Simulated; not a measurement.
**ZrCl (P-6m2)**

Computed with DFT PBE, scalar-relativistic, plane waves, PAW.

Plane waves to 420 eV, a k mesh through Γ of 18×18×16 on the computed 2-atom cell and Gaussian smearing (0.10 eV); no spin polarisation.

The structure is relaxed at this level of theory with its symmetry kept, and needn't be the ground state of this composition.

Space group P-6m2 (No. 187), hexagonal, a = 3.230 Å, c = 4.166 Å. Around Zr lie 6 Cl at 2.80 Å and 6 Zr at 3.23 Å; Cl is surrounded by 6 Zr at 2.80 Å and 6 Cl at 3.23 Å.

- Volume per atom: 18.83 Å³
- Formation energy from the elements' standard states (uncorrected): -0.693 eV/atom
- Kohn–Sham band gap: none (metal)
- Density of states at the Fermi level: 2.2 states/eV per cell
- Orbital (Löwdin) character within 0.5 eV of the Fermi level: Zr 4d 85 %, unprojected 5 %
- Bader charge by site (e): Zr (1 in the cell) 0.89, Cl (1 in the cell) -0.89

Spin polarisation was left out, and a magnetic state may lie lower.

Another cell of ZrCl relaxed alike, in R-3m, lies 0.64 eV/atom lower, so this cell isn't the stable form at this level.

The cell was found from a structure generator's guess, not taken from experiment. Löwdin shares on free-atom orbitals overweight diffuse shells.

Wall time of the runs, where recorded: PBE single point (2 atoms), 25 s; PBE cell relaxation (2 runs, 2 to 4 atoms), 91 s to 5.6 min each. They ran on one thread of Intel Xeon 6975P-C (Granite Rapids). Each time covers all that its run computed. The hosts were shared, and the program was a development build.
